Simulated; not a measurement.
**GdTe16Pb15: frames of a relaxation, Gd_Pb, charge +0, atoms relaxed at the host's cell**

Computed with a plane-wave PAW code (scalar-relativistic, PAW set soft_2): PBE+U (Gd 6 eV), collinear spin, 420 eV cutoff, k-mesh 2×2×2 shifted by half a step.

Positions in Å and forces in eV/Å; free energies count from the last frame.

```
32
Lattice="-6.570 -6.570 6.570 6.570 -6.570 -6.570 6.570 6.570 6.570" Properties=species:S:1:pos:R:3:forces:R:3 pbc="T T T" step=1 dE=0.182eV
Te    3.285   -3.285    0.000    0.540    0.000    0.000
Te    6.570    0.000    0.000    0.000   -0.540    0.000
Te    0.000   -3.285    3.285    0.000    0.000    0.000
Te    3.285    0.000    3.285    0.000    0.000    0.000
Te    6.570    3.285    3.285    0.000    0.000    0.000
Te    3.285   -3.285    6.570    0.000    0.000    0.000
Te    0.000   -6.570    0.000    0.000    0.000    0.000
Te    6.570   -3.285   -3.285    0.000    0.000    0.540
Te   -3.285   -3.285    6.570    0.000    0.000    0.000
Te    0.000    0.000    6.570    0.000    0.540    0.000
Te    3.285    3.285    6.570   -0.540    0.000    0.000
Te    0.000    0.000    0.000    0.000    0.000    0.000
Te   -3.285   -6.570    3.285    0.000    0.000    0.000
Te    3.285   -6.570    3.285    0.000    0.000    0.000
Te    6.570   -3.285    3.285    0.000    0.000   -0.540
Te    3.285   -6.570   -3.285    0.000    0.000    0.000
Gd    6.570   -3.285    0.000    0.000    0.000    0.000
Pb    9.854    0.000    0.000    0.070    0.070    0.000
Pb    3.285   -3.285    3.285   -0.070    0.000    0.070
Pb    6.570    0.000    3.285    0.000    0.070    0.070
Pb    3.285   -3.285   -3.285   -0.070    0.000   -0.070
Pb    0.000   -9.854    0.000    0.000    0.000    0.000
Pb    3.285   -6.570    0.000   -0.070   -0.070    0.000
Pb    3.285    3.285    3.285    0.070    0.000   -0.070
Pb    0.000   -3.285    6.570    0.000    0.000    0.000
Pb    3.285    0.000    6.570    0.070   -0.070    0.000
Pb    0.000   -3.285    0.000    0.000    0.000    0.000
Pb    3.285    0.000    0.000   -0.070    0.070    0.000
Pb    0.000   -6.570    3.285    0.000    0.070   -0.070
Pb    0.000    0.000    9.854    0.000   -0.070    0.070
Pb   -3.285   -3.285    3.285    0.070    0.000    0.070
Pb    0.000    0.000    3.285    0.000   -0.070   -0.070
```

```
32
Lattice="-6.570 -6.570 6.570 6.570 -6.570 -6.570 6.570 6.570 6.570" Properties=species:S:1:pos:R:3:forces:R:3 pbc="T T T" step=2 dE=0.083eV
Te    3.459   -3.285    0.000   -0.381    0.000    0.000
Te    6.570   -0.175    0.000    0.000    0.381    0.000
Te    0.000   -3.285    3.285    0.000    0.000    0.000
Te    3.285    0.000    3.285    0.000    0.000    0.000
Te    6.570    3.285    3.285    0.000    0.000    0.000
Te    3.285   -3.285    6.570    0.000    0.000    0.000
Te    0.000   -6.570    0.000    0.000    0.000    0.000
Te    6.570   -3.285   -3.110    0.000    0.000   -0.381
Te   -3.285   -3.285    6.570    0.000    0.000    0.000
Te    0.000    0.175    6.570    0.000   -0.381    0.000
Te    3.110    3.285    6.570    0.381    0.000    0.000
Te    0.000    0.000    0.000    0.000    0.000    0.000
Te   -3.285   -6.570    3.285    0.000    0.000    0.000
Te    3.285   -6.570    3.285    0.000    0.000    0.000
Te    6.570   -3.285    3.110    0.000    0.000    0.381
Te    3.285   -6.570   -3.285    0.000    0.000    0.000
Gd    6.570   -3.285    0.000    0.000    0.000    0.000
Pb    9.870    0.016    0.000   -0.060   -0.060    0.000
Pb    3.269   -3.285    3.301    0.060    0.000   -0.060
Pb    6.570    0.016    3.301    0.000   -0.060   -0.060
Pb    3.269   -3.285   -3.301    0.060    0.000    0.060
Pb    0.000   -9.854    0.000    0.000    0.000    0.000
Pb    3.269   -6.585    0.000    0.060    0.060    0.000
Pb    3.301    3.285    3.269   -0.060    0.000    0.060
Pb    0.000   -3.285    6.570    0.000    0.000    0.000
Pb    3.301   -0.016    6.570   -0.060    0.060    0.000
Pb    0.000   -3.285    0.000    0.000    0.000    0.000
Pb    3.269    0.016    0.000    0.060   -0.060    0.000
Pb    0.000   -6.554    3.269    0.000   -0.060    0.060
Pb    0.000   -0.016    9.870    0.000    0.060   -0.060
Pb   -3.269   -3.285    3.301   -0.060    0.000   -0.060
Pb    0.000   -0.016    3.269    0.000    0.060    0.060
```

```
32
Lattice="-6.570 -6.570 6.570 6.570 -6.570 -6.570 6.570 6.570 6.570" Properties=species:S:1:pos:R:3:forces:R:3 pbc="T T T" step=4 dE=0.000eV
Te    3.390   -3.285    0.000    0.003    0.000    0.000
Te    6.570   -0.105    0.000    0.000   -0.003    0.000
Te    0.000   -3.285    3.285    0.000    0.000    0.000
Te    3.285    0.000    3.285    0.000    0.000    0.000
Te    6.570    3.285    3.285    0.000    0.000    0.000
Te    3.285   -3.285    6.570    0.000    0.000    0.000
Te    0.000   -6.570    0.000    0.000    0.000    0.000
Te    6.570   -3.285   -3.179    0.000    0.000    0.003
Te   -3.285   -3.285    6.570    0.000    0.000    0.000
Te    0.000    0.105    6.570    0.000    0.003    0.000
Te    3.179    3.285    6.570   -0.003    0.000    0.000
Te    0.000    0.000    0.000    0.000    0.000    0.000
Te   -3.285   -6.570    3.285    0.000    0.000    0.000
Te    3.285   -6.570    3.285    0.000    0.000    0.000
Te    6.570   -3.285    3.179    0.000    0.000   -0.003
Te    3.285   -6.570   -3.285    0.000    0.000    0.000
Gd    6.570   -3.285    0.000    0.000    0.000    0.000
Pb    9.863    0.009    0.000   -0.005   -0.005    0.000
Pb    3.276   -3.285    3.294    0.005    0.000   -0.005
Pb    6.570    0.009    3.294    0.000   -0.005   -0.005
Pb    3.276   -3.285   -3.294    0.005    0.000    0.005
Pb    0.000   -9.854    0.000    0.000    0.000    0.000
Pb    3.276   -6.578    0.000    0.005    0.005    0.000
Pb    3.294    3.285    3.276   -0.005    0.000    0.005
Pb    0.000   -3.285    6.570    0.000    0.000    0.000
Pb    3.294   -0.009    6.570   -0.005    0.005    0.000
Pb    0.000   -3.285    0.000    0.000    0.000    0.000
Pb    3.276    0.009    0.000    0.005   -0.005    0.000
Pb    0.000   -6.561    3.276    0.000   -0.005    0.005
Pb    0.000   -0.009    9.863    0.000    0.005   -0.005
Pb   -3.276   -3.285    3.294   -0.005    0.000   -0.005
Pb    0.000   -0.009    3.276    0.000    0.005    0.005
```

Caveats: a carrier lies in a band of the host or at its edge, so the energy may hold band filling; bands were filled unevenly over the k points at some point of the run; open f or d shells may hold a state above the lowest.

Timing: 5 timed runs behind this took 1.2 s to 2.4 min of wall time each (median 11 s), on 8 threads of Arm Neoverse V1. For example: PBE cell relaxation (2 atoms), 1.4 s; PBE single point (32 atoms), 11 s; PBE phonon run, 21 s; PBE+U relaxation (32 atoms), 2.4 min. Launch command: `dft run input.yaml --threads 8 --pin off --max-ram 14336MiB --backend cpu --events-out ev --progress --plain --runs-dir out`. Each time covers all that its run computed. The machines were shared with other jobs. The program was a development build.
